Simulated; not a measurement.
Ca$_{2}$In and Ca2Sn: one element swapped

```xyz
12
Lattice="7.2235 0.0000 0.0000 0.0000 5.3332 0.0000 0.0000 0.0000 9.9192" Properties=species:S:1:pos:R:3 pbc="T T T"
Ca    0.2480    1.3333    6.9602
Ca    3.3637    3.9999    2.0006
Ca    3.8597    1.3333    7.9186
Ca    6.9755    3.9999    2.9590
In    1.6212    1.3333    3.8345
In    1.9905    3.9999    8.7941
In    5.2330    1.3333    1.1251
In    5.6022    3.9999    6.0848
Ca    1.2562    1.3333    0.6430
Ca    2.3556    3.9999    5.6026
Ca    4.8679    1.3333    4.3166
Ca    5.9673    3.9999    9.2763
```

Method: r2SCAN, PAW datasets, plane waves to 500 eV, 5×7×4 Γ-centred mesh, gaussian occupations of width 0.045 eV. Spin: none. Single points at fixed atoms.

Now every In is replaced by Sn on the same fractional sites, and the cell goes from 31.84 to 33.54 Å³ an atom (a = 7.349 Å, b = 5.426 Å, c = 10.092 Å, α = 90.00°, β = 90.00°, γ = 90.00°; 5×6×4 Γ-centred mesh, fermi-dirac occupations of width 0.103 eV).

Give the results for both cells and read them.

The runs give:

```
                  quantity  Ca$_{2}$In   Ca2Sn
            pressure (GPa)         0.3    -2.7
formation energy (eV/atom)      -0.466  -0.706
```

Mean Bader charges in e: In -2.51 becomes Sn -2.62; Ca +1.26 → +1.31. Sn is more electronegative than In (Pauling 1.96 against 1.78) and has 1 outer electron more; its site ends 0.10 e more negative; the Ca atoms balance it. Neither shows a clear gap on its mesh. At these unrelaxed cells the formation energy of Ca2Sn is the lower, by 0.24 eV an atom.

Origins: Ca2In, a database entry at a slightly scaled volume; Ca2Sn, a known structure type with other elements put in, at an estimated volume. An invented cell need not be a known compound.

Caveats: atoms and cells are not relaxed; pressure is positive in compression; a dash marks a value that doesn't apply or isn't given.

Run times: of two timed runs behind this (inputs of 12 atoms), the shorter needed 5.5 min of wall time and the longer 6.7 min, on one thread (processor not recorded). The program was a development build.
